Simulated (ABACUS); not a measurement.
Write the native input for ABACUS 3.10.1 that does the following.

| Item | Value |
| --- | --- |
| Task | single point |
| Functional | PBE |
| Potentials or basis | PseudoDojo NC SR 0.4.1 PBE standard |
| Cutoff | 1143 eV |
| Density cutoff | 4572 eV |
| Basis | plane waves |
| k mesh | 5 × 5 × 5 |
| Occupations | fermi-dirac, width 0.05 eV |
| Spin | no spin polarisation |
| Radial cutoff of the potentials (pseudo_rcut) | 10 bohr |
| SCF threshold on the density | 1e-08 |
| Max SCF steps | 100 |
| Eigensolver | dav |
| Mixing | broyden |
| Mixing share | 0.7 |
| Symmetry key | 1 |
| Bands | 58 |

Crystal: ZrO2.

```
Zr O
1.0
     5.14870    0.00000    0.00000
     0.00000    5.20230    0.00000
    -0.84776    0.00000    5.25516
Zr O
4 8
Direct
  0.27620 0.46030 0.70900
  0.72380 0.96030 0.79100
  0.72380 0.53970 0.29100
  0.27620 0.03970 0.20900
  0.06940 0.16850 0.84630
  0.93060 0.66850 0.65370
  0.93060 0.83150 0.15370
  0.06940 0.33150 0.34630
  0.44900 0.74410 0.97920
  0.55100 0.24410 0.52080
  0.55100 0.25590 0.02080
  0.44900 0.75590 0.47920
```

The input as run:

INPUT

```
INPUT_PARAMETERS
suffix              ZrO2
calculation         scf
basis_type          pw
pseudo_dir          ./
symmetry            1
dft_functional      pbe
ecutwfc             84
pseudo_rcut         10
nspin               1
nbands              58
ks_solver           dav
smearing_method     fd
smearing_sigma      0.00367493
scf_thr             1e-08
scf_nmax            100
mixing_type         broyden
mixing_beta         0.7
cal_force           1
cal_stress          1
kpar                4
```

STRU

```
ATOMIC_SPECIES
Zr 91.2240 Zr.upf
O 15.9990 O.upf

LATTICE_CONSTANT
1.8897261246

LATTICE_VECTORS
5.1487000000 0.0000000000 0.0000000000
0.0000000000 5.2023000000 0.0000000000
-0.8477618041 0.0000000000 5.2551587544

ATOMIC_POSITIONS
Direct

Zr
0.0
4
0.2762000000 0.4603000000 0.7090000000 1 1 1
0.7238000000 0.9603000000 0.7910000000 1 1 1
0.7238000000 0.5397000000 0.2910000000 1 1 1
0.2762000000 0.0397000000 0.2090000000 1 1 1

O
0.0
8
0.0694000000 0.1685000000 0.8463000000 1 1 1
0.9306000000 0.6685000000 0.6537000000 1 1 1
0.9306000000 0.8315000000 0.1537000000 1 1 1
0.0694000000 0.3315000000 0.3463000000 1 1 1
0.4490000000 0.7441000000 0.9792000000 1 1 1
0.5510000000 0.2441000000 0.5208000000 1 1 1
0.5510000000 0.2559000000 0.0208000000 1 1 1
0.4490000000 0.7559000000 0.4792000000 1 1 1
```

KPT

```
K_POINTS
0
Gamma
5 5 5 0 0 0
```

Potentials or basis: PseudoDojo NC SR 0.4.1 PBE standard, plane waves.

Run with:

```sh
$ OMP_NUM_THREADS=1 mpirun -np 4 abacus > log
```

It gave:

```yaml
Pressure: 4.5 GPa
Largest_force: 0.138 eV/Å
Band_gap_on_the_k_mesh: 3.69 eV, indirect (least direct gap 3.75 eV)
```

Caveat: there are fewer bands than atomic start orbitals, so a level may be missed at k points of high symmetry; an odd mesh through Γ misses points on the zone boundary, where band edges often lie.

Run time: 94 s on 4 MPI ranks on AMD EPYC 9R45 96-Core Processor (Zen 5) (shared host), peak memory 1.6 GiB a rank.
